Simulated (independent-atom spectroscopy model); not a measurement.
## Microprobe k-ratios of CaSn₃

Material: CaSn₃, density 6.208 g/cm³ (from a cell in the Crystallography Open Database). Simulated microprobe data: single-scattering Monte Carlo (8000 tracks, Dirac elastic cross sections, Joy-Luo stopping), k-ratios against notional pure-element standards, absorption on the way out, no fluorescence or Coster-Kronig feeding. H to Be give no line.

Beam 25 keV at normal incidence, take-off angle 40°.

| line | mass share (%) | k-ratio | k / mass fraction | escaping fraction | mean depth (nm) |
| --- | --- | --- | --- | --- | --- |
| Ca Kα | 10.1 | 0.109 | 1.08 | 0.82 | 630 |
| Sn Lα | 89.9 | 0.894 | 0.99 | 0.79 | 630 |

Run: 0.91 s of CPU time on 1 thread of Intel(R) Xeon(R) Processor @ 2.60GHz (shared host), peak memory 0.87 GiB. The time includes the standards where they had not yet been cached.
